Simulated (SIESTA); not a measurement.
The system is Fe2O3.

```
Fe O
1.0
     4.36155   -2.51777    0.00000
     4.36155    2.51777    0.00000
    -2.90627    0.00000    4.58386
Fe O
4 6
Cartesian
  5.0886 -1.2589 0.3017
  2.1814 -1.2589 1.9903
  0.7283 1.2589 4.2822
  3.6354 1.2589 2.5936
  5.2378 0.4733 3.4471
  -0.8742 0.4733 3.4287
  0.5790 -0.4733 1.1368
  6.6910 -0.4733 1.1551
  2.1818 0.2971 3.4379
  3.6350 -0.2971 1.1460
```

- Program: SIESTA 5.4.2
- Task: single point
- Functional: PBE
- Potentials or basis: PseudoDojo 0.4 standard (PBE files)
- Basis: DZP (energy shift 0.003 Ry; two zetas on semicore shells)
- Grid cutoff: 800 Ry
- Energy shift: 0.003 Ry
- k mesh: 7 × 7 × 6
- Occupations: fermi-dirac, width 0.05 eV
- Spin: collinear spin, ferromagnetic start
- Starting moments: [3.0, 3.0, 3.0, 3.0, 0.0, 0.0, 0.0, 0.0, 0.0, 0.0] μB

On this cell: pressure 2.2 GPa; largest force 0.624 eV/Å; net moment 15.56 μB per cell; site moments Fe +3.53; O +0.25, +0.24 μB; band gap on the k mesh none (metal or under the smearing width).

The same run follows on a disturbed copy (atoms moved at random, drawn with an rms of 0.05 Å):

```
CELL_PARAMETERS angstrom
4.36155 -2.51777 0.00000
4.36155 2.51777 0.00000
-2.90627 0.00000 4.58386
ATOMIC_POSITIONS crystal
Fe 0.87154 0.34981 0.06160
Fe 0.63345 0.15278 0.43451
Fe 0.14451 0.64948 0.93778
Fe 0.35123 0.85506 0.56845
O 0.74587 0.94513 0.75237
O 0.06808 0.23527 0.74825
O 0.23310 0.05507 0.25120
O 0.93470 0.76401 0.25126
O 0.42802 0.57294 0.75546
O 0.55809 0.44977 0.24968
```

Task: What does the disturbed cell give?

Result: The energy (extrapolated to zero smearing) moves by +5.4 meV/atom; pressure 0.5 GPa; largest force 1.712 eV/Å; net moment 14.80 μB per cell; site moments Fe +3.63, +3.77, +3.45, +2.61; O +0.20, +0.22, +0.26, +0.24 μB; band gap on the k mesh none (metal or under the smearing width).

Forces on the atoms (eV/Å):
```
Fe  -0.271  0.729 -0.371
Fe   0.017  0.073  0.262
Fe  -0.507  0.047  0.626
Fe   0.367 -0.288 -1.647
O   -0.494  0.177 -0.210
O    0.235  0.218  0.414
O    0.259 -0.488  0.845
O    0.030 -0.686 -0.023
O    0.525 -0.211 -0.323
O   -0.160  0.431  0.429
```

Stress tensor (GPa, compression positive):
```
 1.22  0.89  0.15
 0.89  0.89 -0.12
 0.15 -0.12 -0.56
```

Caveats: short orbitals over semicore shells can move pressures by several GPa; the basis of atomic orbitals isn't converged, which shifts pressures, moduli and gaps; semilocal functionals often make such compounds metallic where correlation or magnetic order opens a gap, which also shifts bond lengths; only a ferromagnetic start was run, and an antiferromagnetic order may lie lower in energy.

Of two timed runs behind this (PBE single point; inputs of 10 atoms), the shorter took 8.5 min of wall time and the longer 18 min, on one thread of Arm Neoverse V1. Launch command: `siesta Fe2O3.fdf > Fe2O3.out 2>&1`. The hosts were shared with other jobs, which can slow a run.
